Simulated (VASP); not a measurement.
# CuCl (R3m) in VASP: single point with PBEsol

Aim: the single point of CuCl with PBEsol.

Program: VASP 6.6.1. These are calculated values, not measurements. Logs are shortened: lines on timing, memory, paths and dates and some standing lists are left out, and cuts for length are marked.

### Step 1. The crystal as given

It takes space group R3m (No. 160, trigonal). Conventional cell: a = 3.811 Å, b = 3.811 Å, c = 9.163 Å, α = 90.00°, β = 90.00°, γ = 120.00°. Cu (site symmetry 3m) is surrounded by 4 Cl at 2.31 to 2.34 Å. Around Cl (site symmetry 3m) lie 4 Cu at 2.31 to 2.34 Å.

The cell is a database's computed one.

### Step 2. Single point, PBEsol

File INCAR:

```
PREC     = Accurate       # precision mode
ENCUT    = 520            # plane-wave cutoff, eV
EDIFF    = 1E-7           # SCF threshold, eV
ISMEAR   = 0              # smearing method
SIGMA    = 0.05           # smearing width, eV
LREAL    = False          # projectors in reciprocal space
LASPH    = True           # aspherical terms in the spheres
NELM     = 100            # most SCF steps
ALGO     = Fast           # electronic algorithm
ISIF     = 2              # what is computed and relaxed
LWAVE    = False          # write WAVECAR
LCHARG   = False          # write CHGCAR
GGA      = PS             # functional
NBANDS   = 16             # bands
```

File KPOINTS:

```
Automatic mesh
0
Gamma
  12 12 12
```

File POSCAR:

```
CuCl
1.0
    1.9052976451      1.1000241083      3.0543332198
   -1.9052976451      1.1000241083      3.0543332198
    0.0000000000     -2.2000482165      3.0543332198
Cu Cl
1 1
Direct
    0.0113060300      0.0113060300      0.0113060300
    0.7556926400      0.7556926400      0.7556926400
```

Potentials or basis: VASP PAW PBE potentials, release 64 (Cu, Cl).

Started as:

```sh
$ cat potpaw_PBE.64/Cu/POTCAR potpaw_PBE.64/Cl/POTCAR > POTCAR
$ mpirun -np 1 vasp_std > vasp.out
```

OUTCAR:

```text
PREC = Accurate
   ENCUT = 520
   EDIFF = 1E-7
   ISMEAR = 0
   LREAL = False
   LASPH = True
   NELM = 100
   ISIF = 2
   GGA = PS

 ion  position               nearest neighbor table
   1  0.011  0.011  0.011-   2 2.31   2 2.31   2 2.31   2 2.34
   2  0.756  0.756  0.756-   1 2.31   1 2.31   1 2.31   1 2.34

  LATTYP: Found a trigonal (rhomboedric) cell.
 ALAT       =     3.7641949435
 COS(alpha) =     0.4875972604

  Lattice vectors:

 A1 = (   1.9052976451,   1.1000241083,   3.0543332198)
 A2 = (  -1.9052976451,   1.1000241083,   3.0543332198)
 A3 = (   0.0000000000,  -2.2000482165,   3.0543332198)

Analysis of symmetry for initial positions (statically):
=====================================================================
 Subroutine PRICEL returns:
 Original cell was already a primitive cell.

 Routine SETGRP: Setting up the symmetry group for a
 trigonal (rhombohedral) supercell.

 Subroutine GETGRP returns: Found  6 space group operations
 (whereof  6 operations were pure point group operations)
 out of a pool of 12 trial point group operations.

The static configuration has the point symmetry C_3v.

Analysis of symmetry for dynamics (positions and initial velocities):
=====================================================================
 Subroutine PRICEL returns:
 Original cell was already a primitive cell.

 Routine SETGRP: Setting up the symmetry group for a
 trigonal (rhombohedral) supercell.

 Subroutine GETGRP returns: Found  6 space group operations
 (whereof  6 operations were pure point group operations)
 out of a pool of 12 trial point group operations.

The dynamic configuration has the point symmetry C_3v.

 Subroutine INISYM returns: Found  6 space group operations
 (whereof  6 operations are pure point group operations),
 and found     1 'primitive' translations

----------------------------------------------------------------------------------------

                                     Primitive cell

  volume of cell :      38.4090

  direct lattice vectors                    reciprocal lattice vectors
     1.905297645  1.100024108  3.054333220     0.262426189  0.151511831  0.109134567
    -1.905297645  1.100024108  3.054333220    -0.262426189  0.151511831  0.109134567
     0.000000000 -2.200048216  3.054333220     0.000000000 -0.303023662  0.109134567

  length of vectors
     3.764194944  3.764194944  3.764194943     0.322077154  0.322077154  0.322077154

  position of ions in fractional coordinates (direct lattice)
     0.011306030  0.011306030  0.011306030
     0.755692640  0.755692640  0.755692640

  ion indices of the primitive-cell ions
   primitive index   ion index
                 1           1
                 2           2

----------------------------------------------------------------------------------------

 KPOINTS: Automatic mesh

Automatic generation of k-mesh.
 Grid dimensions read from file:
 generate k-points for:   12   12   12

 Generating k-lattice:

  Cartesian coordinates                     Fractional coordinates (reciprocal lattice)
     0.021868849  0.012625986  0.009094547     0.083333333  0.000000000 -0.000000000
    -0.021868849  0.012625986  0.009094547     0.000000000  0.083333333 -0.000000000
     0.000000000 -0.025251972  0.009094547    -0.000000000 -0.000000000  0.083333333

  Length of vectors
     0.026839763  0.026839763  0.026839763

  Shift w.r.t. Gamma in fractional coordinates (k-lattice)
     0.000000000  0.000000000  0.000000000

 Subroutine IBZKPT returns following result:
 ===========================================

 Found    189 irreducible k-points:

 Following reciprocal coordinates:
            Coordinates               Weight
  0.000000  0.000000  0.000000      1.000000
  0.083333  0.000000 -0.000000      6.000000
  0.166667  0.000000 -0.000000      6.000000
  0.250000 -0.000000 -0.000000      6.000000
  0.333333 -0.000000 -0.000000      6.000000
  0.416667 -0.000000 -0.000000      6.000000
[... 16 lines left out ...]
  0.500000  0.166667 -0.000000     12.000000
 -0.416667  0.166667  0.000000     12.000000
 [... further k-points ...]
   k-points           NKPTS =    189   k-points in BZ     NKDIM =    189   number of bands    NBANDS=     16
   number of dos      NEDOS =    301   number of ions     NIONS =      2
   total plane-waves  NPLWV =  21952
   dimension x,y,z NGX =    28 NGY =   28 NGZ =   28
   dimension x,y,z NGXF=    56 NGYF=   56 NGZF=   56
   ions per type =               1   1
   NGX,Y,Z   is equivalent  to a cutoff of  12.37, 12.37, 12.37 a.u.
   NGXF,Y,Z  is equivalent  to a cutoff of  24.73, 24.73, 24.73 a.u.
 SYSTEM =  unknown system
   PREC   = accura    normal or accurate (medium, high low for compatibility)
   ISTART =      0    job   : 0-new  1-cont  2-samecut
   ICHARG =      2    charge: 1-file 2-atom 10-const
   ISPIN  =      1    spin polarized calculation?
   LNONCOLLINEAR =      F non collinear calculations
   LSORBIT =      F    spin-orbit coupling
   LASPH  =      T    aspherical Exc in radial PAW
   ENCUT  =  520.0 eV  38.22 Ry    6.18 a.u.   7.00  7.00  7.00*2*pi/ulx,y,z
   NELM   =    100;   NELMIN=  2; NELMDL= -5     # of ELM steps
   EDIFF  = 0.1E-06   stopping-criterion for ELM
   LREAL  =      F    real-space projection
   EDIFFG = 0.1E-05   stopping-criterion for IOM
   NSW    =      0    number of steps for IOM
   IBRION =     -1    ionic relax: 0-MD 1-quasi-New 2-CG
   NFREE  =      0    steps in history (QN), initial steepest desc. (CG)
   ISIF   =      2    stress and relaxation
   ISYM   =      2    0-nonsym 1-usesym 2-fastsym
   POTIM  = 0.5000    time-step for ionic-motion
   TEBEG  =    0.0;   TEEND  =   0.0 temperature during run
   PSTRESS=    0.0 pullay stress
   NELECT =      18.0000    total number of electrons
   NUPDOWN=      -1.0000    fix difference up-down
   EMIN   =  10.00;   EMAX   =-10.00  energy-range for DOS
   EFERMI =   0.00;   METHOD = LEGACY
   ISMEAR =     0;   SIGMA  =   0.05  broadening in eV -4-tet -1-fermi 0-gaus
   EFERMI_NEDOS =   21; number of points for ismear=-14 and -15
   IALGO  =     68    algorithm
   IMIX   =      4    mixing-type and parameters
     AMIX     =   0.40;   BMIX     =  1.00
     AMIX_MAG =   1.60;   BMIX_MAG =  1.00
  volume/ion in A,a.u.               =      19.20       129.60
  Fermi-wavevector in a.u.,A,eV,Ry     =   1.271612  2.402999 22.000596  1.616998
  Thomas-Fermi vector in A             =   2.404536
   LORBIT       =      0    0 simple, 1 ext, 2 COOP (PROOUT), +10 PAW based schemes
   GGA     = PS    functional components
   LHFCALC =     F    Hartree Fock is set to
   AEXX    =    0.0000 exact exchange contribution
   IVDW    =     0    specifies the selected vdW correction
   LEPSILON=     F    determine dielectric tensor
   LRPA    =     F    only Hartree local field effects (RPA)
 non-spin polarized calculation
 RMM-DIIS sequential band-by-band and
 Gauss-broadening in eV      SIGMA  =   0.05
  energy-cutoff  :      520.00
  volume of cell :       38.41
 maximum number of plane-waves:      1054
   NGX = 13   NGY = 13   NGZ = 13

 number of electron      18.0000001 magnetization

 Free energy of the ion-electron system (eV)
  ---------------------------------------------------
  ext. energy  EPLUGINS =         0.00000000
  ---------------------------------------------------
  free energy    TOTEN  =        -7.05314923 eV

  energy without entropy =       -7.05314923  energy(sigma->0) =       -7.05314923

 E-fermi :   4.3276     XC(G=0):  -9.8160

 val. band max:        4.0687494462   @ k =   0.0000   0.0000   0.0000
 cond. band min:       4.5362735059   @ k =   0.0000   0.0000   0.0000
 fundamental gap:      0.4675240597
 Fermi energy:         4.3276019403

 k-point     1 :       0.0000    0.0000    0.0000
  band No.  band energies     occupation
      1     -13.0888      2.00000
      2      -1.0567      2.00000
      3      -1.0567      2.00000
      4      -0.8925      2.00000
      5       2.4370      2.00000
      6       2.4370      2.00000
[... 8 lines left out ...]
     15      15.8434      0.00000
     16      16.7713      0.00000

 k-point     2 :       0.0833    0.0000   -0.0000
  band No.  band energies     occupation
      1     -13.0585      2.00000
      2      -1.1933      2.00000
      3      -1.0509      2.00000
      4      -0.9013      2.00000
      5       2.4307      2.00000
      6       2.4327      2.00000
[... 8 lines left out ...]
     15      15.5366      0.00000
     16      17.1223      0.00000

 k-point     3 :       0.1667    0.0000   -0.0000
  band No.  band energies     occupation
      1     -12.9739      2.00000
      2      -1.5565      2.00000
      3      -1.0357      2.00000
      4      -0.9051      2.00000
      5       2.4183      2.00000
      6       2.4268      2.00000
[... 8 lines left out ...]
     15      15.1282      0.00000
     16      16.9308      0.00000

 k-point     4 :       0.2500   -0.0000   -0.0000
  band No.  band energies     occupation
      1     -12.8542      2.00000
      2      -2.0068      2.00000
      3      -1.0162      2.00000
      4      -0.9064      2.00000
      5       2.4155      2.00000
      6       2.4348      2.00000
[... 8 lines left out ...]
     15      15.1365      0.00000
     16      16.3298      0.00000
[... 324 lines left out ...]
 k-point    22 :       0.4167    0.1667   -0.0000
  band No.  band energies     occupation
      1     -12.6261      2.00000
      2      -2.4571      2.00000
      3      -1.2088      2.00000
      4      -0.9773      2.00000
      5       2.3353      2.00000
      6       2.5442      2.00000
[... 8 lines left out ...]
     15      17.0930      0.00000
     16      17.8367      0.00000

 k-point    23 :       0.5000    0.1667   -0.0000
  band No.  band energies     occupation
      1     -12.5590      2.00000
      2      -2.6039      2.00000
      3      -1.2862      2.00000
      4      -0.9611      2.00000
      5       2.3572      2.00000
      6       2.5224      2.00000
[... 8 lines left out ...]
     15      17.2837      0.00000
     16      17.8995      0.00000

 k-point    24 :      -0.4167    0.1667    0.0000
  band No.  band energies     occupation
      1     -12.5509      2.00000
      2      -2.6076      2.00000
      3      -1.3398      2.00000
      4      -0.9394      2.00000
      5       2.3617      2.00000
      6       2.4749      2.00000
[... 8 lines left out ...]
     15      16.3551      0.00000
     16      17.6755      0.00000

 [... further k-points ...]
[... 5 lines left out ...]
  --------------------------------------------------------------------------------------
  -------------------------------------------------------------------------------------
  Total       -0.4930651     -0.4930651     -0.4016743      0.0000000     -0.0000000      0.0000000
  in kB      -20.5675284    -20.5675284    -16.7552887      0.0000000     -0.0000000      0.0000000
  external PRESSURE =     -19.2967819 kB  Pullay stress =       0.0000000 kB

 VOLUME and BASIS-vectors are now :
 -----------------------------------------------------------------------------
  energy-cutoff  :      520.00
  volume of cell :       38.41
      direct lattice vectors                 reciprocal lattice vectors
     1.905297645  1.100024108  3.054333220     0.262426189  0.151511831  0.109134567
    -1.905297645  1.100024108  3.054333220    -0.262426189  0.151511831  0.109134567
     0.000000000 -2.200048216  3.054333220     0.000000000 -0.303023662  0.109134567

 POSITION                                       TOTAL-FORCE (eV/Angst)
 -----------------------------------------------------------------------------------
      0.00000      0.00000      0.10360         0.000000     -0.000000     -0.023359
      0.00000      0.00000      6.92441         0.000000      0.000000      0.023359
 -----------------------------------------------------------------------------------
    total drift:                               -0.000000      0.000000      0.000792

  FREE ENERGIE OF THE ION-ELECTRON SYSTEM (eV)
  ---------------------------------------------------
  free  energy   TOTEN  =        -7.0531492296 eV

  energy  without entropy=       -7.0531492296  energy(sigma->0) =       -7.05314923
```

It took 72 s on 1 thread of Intel Xeon Platinum 8559C (Emerald Rapids), shared host; peak memory 0.23 GiB.

What came out:

```
Free energy            : -7.0531 eV
Pressure               : -1.9 GPa
Largest force          : 0.023 eV/Å
Band gap on the k mesh : 0.47 eV, direct
```

Forces on the atoms (eV/Å):
```
Cu   0.000  0.000 -0.023
Cl   0.000  0.000  0.023
```

Caveat: the PAW data sets were made with another functional, which shifts forces and pressure a little. A k mesh can miss the band edges.
